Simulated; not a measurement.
Cell and atoms are relaxed with the symmetry kept. Start:

```xyz
4
Lattice="4.5914 0.0000 0.0000 -2.2957 3.9763 0.0000 0.0000 0.0000 5.4257" Properties=species:S:1:pos:R:3 pbc="T T T"
Ba    0.0000    2.6508    0.0000
Ga    0.0000    0.0000    3.1887
Sn    2.2957    1.3254    2.4926
H     0.0000    0.0000    4.9330
```

Level of theory: DFT PBE, scalar-relativistic, plane waves, PAW.

Cutoff 420 eV; k points 12×12×8 on the computed 4-atom cell (Γ-centred); Gaussian smearing, width 0.01 eV; no spin polarisation.

Task: What does it relax to?

Result: The volume goes down by 0.09 Å³/atom to 24.67 Å³/atom, and the energy falls by 0.2 meV/atom. Final structure:
```
CELL_PARAMETERS angstrom
4.59712 0.00000 0.00000
-2.29856 3.98122 0.00000
0.00000 0.00000 5.39197
ATOMIC_POSITIONS crystal
Ba 0.33333 0.66667 0.99977
Ga 0.00000 0.00000 0.58713
Sn 0.66667 0.33333 0.45790
H 0.00000 0.00000 0.91150
```

Cost: 1 run of about 4.6 core-minutes, on Arm Neoverse V1 (shared hosts).